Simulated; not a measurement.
Input file:

```yaml
crystal:
  lattice:
    - [6.5921439213, 0.0, -0.0527919492]
    - [0.0, 3.6788244318, 0.0]
    - [-1.7903991386, 0.0, 6.6854697648]
  atoms:
    - { symbol: Cl, position: [0.1512474004, 0.5122738668, 0.2890149466] }
    - { symbol: Cl, position: [0.8487525996, 0.0122738668, 0.2109850534] }
    - { symbol: Cl, position: [0.8487525996, 0.4877261332, 0.7109850534] }
    - { symbol: Cl, position: [0.1512474004, 0.9877261332, 0.7890149466] }
    - { symbol: F, position: [0.3654001756, 0.784728944, 0.3442501746] }
    - { symbol: F, position: [0.6345998244, 0.284728944, 0.1557498254] }
    - { symbol: F, position: [0.6345998244, 0.215271056, 0.6557498254] }
    - { symbol: F, position: [0.3654001756, 0.715271056, 0.8442501746] }
basis:
  ecutwfc: 420
kpoints:
  mp_grid: { grid: [4, 6, 4] }
hamiltonian:
  xc: pbe
  dispersion: d3bj
scf:
  occupations: { method: gaussian, width: 0.02 }
output:
  forces: true
  stress: true
  eigenvalues: true
relax:
  adjacent_minimum: "off"
  f_tol: 0.02
  max_steps: 70
  cell: { stress_tol: 0.03 }
```

Launched with
```bash
dft run input.yaml --threads 2 --pin off --max-ram 5120MiB --backend cpu --events-out ev --progress --plain --runs-dir out
```

Level of theory: DFT PBE+D3(BJ), scalar-relativistic, plane waves, PAW.

Abridged output:

```
Pseudopotentials: kind: paw
Pseudopotential: Cl, paw, valence charge 7, recommended cutoff 420 eV (normal)
Pseudopotential: F, paw, valence charge 7, recommended cutoff 420 eV (normal)
Functional definition: PBE
Crystal: 8 atoms, lattice volume = 161.784 Å³
Basis set: ecut = 420 eV, 3129 PW (Γ), exchange–correlation on 90×50×96 points (8 copies of the dense FFT grid, shifted against one another)
Bands: 36, of which v1, the nominal top of the filled ones, is band 28 counted from 1 (27 counted from 0)
Symmetry: 4 space group operations
Space group: P21/c (ITA 14), of the structure as read, at distance tolerance 5.4e-5 Å
k-points: 40 of 96
Initial density: superposition of atomic densities (neutral atoms: chi_scale 0, normalization atom), corrected by the library's trained network
Initial wavefunctions: pseudopotential atomic-orbital guess
Functional: x = pbe(κ = 0.804, μ = 0.21951497), c = pbe(β = 0.06672455)
SCF iter   1: F=—  HF=-7543.927154 eV  |F-HF|=—  |Δ(HF+E_count)|=         —  Δρ=4.10e-3  dr2=1.68e-2  ethr=1.77e-3  ⟨swp⟩=7.3  Hψ=6681  notcnv=0  defer=1
SCF iter   2: F=—  HF=-7543.926138 eV  |F-HF|=—  |Δ(HF+E_count)|=   1.02e-3  Δρ=1.92e-3  dr2=2.92e-3  ethr=3.00e-5  ⟨swp⟩=2.2  Hψ=3005  notcnv=0  defer=160
SCF iter   3: F=—  HF=-7543.926505 eV  |F-HF|=—  |Δ(HF+E_count)|=   3.66e-4  Δρ=5.94e-4  dr2=3.96e-4  ethr=5.21e-6  ⟨swp⟩=2.0  Hψ=2400  notcnv=0  defer=160
SCF iter   4: F=—  HF=-7543.926521 eV  |F-HF|=—  |Δ(HF+E_count)|=   1.60e-5  Δρ=2.95e-4  dr2=1.03e-4  ethr=7.07e-7  ⟨swp⟩=2.0  Hψ=2080  notcnv=0  defer=160
SCF iter   5: F=—  HF=-7543.926522 eV  |F-HF|=—  |Δ(HF+E_count)|=   9.75e-7  Δρ=7.81e-5  dr2=7.84e-6  ethr=1.85e-7  ⟨swp⟩=2.0  Hψ=2080  notcnv=0  defer=160
SCF iter   6: F=—  HF=-7543.926614 eV  |F-HF|=—  |Δ(HF+E_count)|=   9.23e-5  Δρ=1.61e-5  dr2=4.71e-7  ethr=1.40e-8  ⟨swp⟩=2.7  Hψ=2522  notcnv=0  defer=160
SCF iter   7: F=-7543.926614 eV  HF=-7543.926614 eV  |F-HF|=1.21e-8  |Δ(HF+E_count)|=   3.88e-7  Δρ=2.38e-6  dr2=1.25e-8  ethr=1.79e-10  ⟨swp⟩=9.1  Hψ=6108  notcnv=0
SCF 1 converged in 7 iterations: F = -7543.926614 eV  dr2 = 1.25e-8
relax step   1: F+E_penalty+E_count = -7543.92661419 eV  Δ(F+E_penalty+E_count) = +0.000e0 eV  max|allowed force component| = 9.196e-4 eV/Å  Δτ_max = 0.0000 Å  P = +0.003 GPa  Ω = 161.784 Å³  (7 SCF iters, dr2 threshold 1.00e-7 eV, accepted)
Initial density: handed on by an earlier stage of this run
Initial wavefunctions: pseudopotential atomic-orbital guess (no wavefunctions were taken with the density)
SCF iter   1: F=—  HF=-7543.926514 eV  |F-HF|=—  |Δ(HF+E_count)|=         —  Δρ=2.61e-6  dr2=1.35e-8  ethr=1.52e-7  ⟨swp⟩=3.0  Hψ=10846  notcnv=0
SCF iter   2: F=—  HF=-7543.926614 eV  |F-HF|=—  |Δ(HF+E_count)|=   1.00e-4  Δρ=1.57e-6  dr2=5.81e-9  ethr=2.41e-11  ⟨swp⟩=2.7  Hψ=2678  notcnv=0
SCF iter   3: F=—  HF=-7543.926614 eV  |F-HF|=—  |Δ(HF+E_count)|=   5.55e-9  Δρ=1.02e-6  dr2=2.02e-9  ethr=1.04e-11  ⟨swp⟩=2.1  Hψ=2037  notcnv=0
SCF iter   4: F=—  HF=-7543.926614 eV  |F-HF|=—  |Δ(HF+E_count)|=   1.40e-9  Δρ=8.56e-7  dr2=4.24e-10  ethr=3.60e-12  ⟨swp⟩=2.0  Hψ=2358  notcnv=0
SCF iter   5: F=—  HF=-7543.926614 eV  |F-HF|=—  |Δ(HF+E_count)|=  2.64e-10  Δρ=2.71e-7  dr2=3.39e-11  ethr=1.00e-12  ⟨swp⟩=3.0  Hψ=2864  notcnv=0
SCF iter   6: F=-7543.926614 eV  HF=-7543.926614 eV  |F-HF|=1.27e-11  |Δ(HF+E_count)|=  1.18e-10  Δρ=5.79e-8  dr2=1.49e-12  ethr=1.00e-12  ⟨swp⟩=5.3  Hψ=5910  notcnv=0
SCF 2 converged in 6 iterations: F = -7543.926614 eV  dr2 = 1.49e-12
SCF converged after 6 iterations
Free energy (F): -7543.926614 eV
Harris-Foulkes:  -7543.926614 eV  (|F-HF|=1.27e-11)
Internal energy: -7543.926614 eV  (E = F + TS)
E sigma→0 (E₀):  -7543.926614 eV
Fermi energy:    1.215228 eV
--- Per-component energies (eV) ---
  E_band       = -410.440540
  E_kinetic    = 1453.370814
  E_local      = -3958.345290  (includes V_loc(G=0)·N_el)
  E_nonlocal   = 408.202963
  E_hartree    = 1408.920218
  E_xc         = -739.496987
  E_vxc        = -886.242295  (∫ρ·V_xc dr)
  E_paw        = -3433.481890  (= ΣΔE_a)
  E_vpaw       = -245.275612  (= ΣTr[D̂ρ^β])
  E_aug_tail   = 0.008459  (compensation charges beyond the density's cutoff)
  E_ewald      = -2682.354316
  E_disp       = -0.750587  (pairwise vdW)
  E_smearing   =  0.000000  (= −TS)
--- Forces (eV/Å), atoms counted from 1 ---
  atom   1  Cl     0.00090850     0.00046455    -0.00018448
  atom   2  Cl    -0.00090850     0.00046455     0.00018448
  atom   3  Cl    -0.00090850    -0.00046455     0.00018448
  atom   4  Cl     0.00090850    -0.00046455    -0.00018448
  atom   5  F     -0.00088915    -0.00082625    -0.00037793
  atom   6  F      0.00088915    -0.00082625     0.00037793
  atom   7  F      0.00088915     0.00082625     0.00037793
  atom   8  F     -0.00088915     0.00082625    -0.00037793
--- Stress (GPa, compression-positive) ---
       -0.002202       0.000000      -0.007882
        0.000000      -0.004541       0.000000
       -0.007882       0.000000       0.016941
  P = ⅓ Tr σ = 0.0034 GPa (0.034 kbar)
--- Band table (eV; the first three rows and the last of 40) ---
  k-point 0: bands = ["-23.0022", "-22.8971", "-22.8795", "-22.8395", "-14.6789", "-14.5071", "-13.0900", "-13.0549", "-6.3199", "-6.0998", "-5.4111", "-5.2127", "-4.3600", "-3.9313", "-3.4448", "-3.4147", "-3.4146", "-3.3532", "-3.2880", "-3.1864", "-1.4297", "-1.4160", "-1.2413", "-0.7284", "-0.5991", "-0.4988", "-0.0618", "0.1587", "2.7115", "2.8140", "2.9726", "3.3022", "7.6857", "9.7268", "10.3073", "10.7745"]
  k-point 1: bands = ["-22.9913", "-22.9251", "-22.8611", "-22.8409", "-14.6545", "-14.5330", "-13.0850", "-13.0602", "-6.2945", "-6.1424", "-5.3725", "-5.2359", "-4.2248", "-3.8595", "-3.5578", "-3.4956", "-3.4137", "-3.3927", "-3.2687", "-3.2008", "-1.4064", "-1.3112", "-1.2673", "-0.7304", "-0.6365", "-0.6106", "-0.0366", "0.1189", "2.7222", "2.7756", "3.0609", "3.2727", "8.1724", "9.9261", "10.3524", "10.5978"]
  k-point 2: bands = ["-22.9623", "-22.9623", "-22.8469", "-22.8469", "-14.5945", "-14.5945", "-13.0728", "-13.0728", "-6.2263", "-6.2263", "-5.2975", "-5.2975", "-3.8931", "-3.8931", "-3.6803", "-3.6803", "-3.4097", "-3.4097", "-3.2338", "-3.2338", "-1.3456", "-1.3456", "-1.0138", "-1.0138", "-0.6455", "-0.6455", "0.0341", "0.0341", "2.7437", "2.7437", "3.1872", "3.1872", "9.3854", "9.3854", "10.3078", "10.3078"]
  k-point 39: bands = ["-22.8690", "-22.8690", "-22.8532", "-22.8532", "-13.9014", "-13.9014", "-13.8546", "-13.8546", "-6.1337", "-6.1337", "-5.9764", "-5.9764", "-4.1626", "-4.1626", "-4.0081", "-4.0081", "-3.5474", "-3.5474", "-3.5108", "-3.5108", "-0.7924", "-0.7924", "-0.6737", "-0.6737", "-0.4427", "-0.4427", "-0.3874", "-0.3874", "3.3704", "3.3704", "3.4591", "3.4591", "9.4440", "9.4440", "9.4757", "9.4757"]
--- Relaxed structure (1 steps of the walk, 1 accepted, 1 SCFs on fresh bases) ---
  F+E_penalty+E_count = -7543.92661420 eV   max|allowed force component| = 9.085e-4 eV/Å   (the final SCF, on the basis selected at the relaxed cell)
  cell:  # Å, volume = 161.7839 Å³
    - [6.5921439213, 0.0, -0.0527919492]
    - [0.0, 3.6788244318, 0.0]
    - [-1.7903991386, 0.0, 6.6854697648]
  atoms:
    - { symbol: Cl, position: [0.1512474004, 0.5122738668, 0.28901494] }
    - { symbol: Cl, position: [0.8487525996, 0.01227386, 0.2109850534] }
    - { symbol: Cl, position: [0.8487525996, 0.4877261332, 0.71098505] }
    - { symbol: Cl, position: [0.1512474004, 0.98772613, 0.7890149466] }
    - { symbol: F, position: [0.3654001756, 0.784728944, 0.3442501746] }
    - { symbol: F, position: [0.6345998244, 0.28472894, 0.1557498254] }
    - { symbol: F, position: [0.6345998244, 0.215271056, 0.6557498254] }
    - { symbol: F, position: [0.3654001756, 0.715271056, 0.84425017] }
```

The relaxation met its thresholds.

The run took 15 s on 2 threads of Arm Neoverse V1, on a shared host, peak memory 0.5 GiB.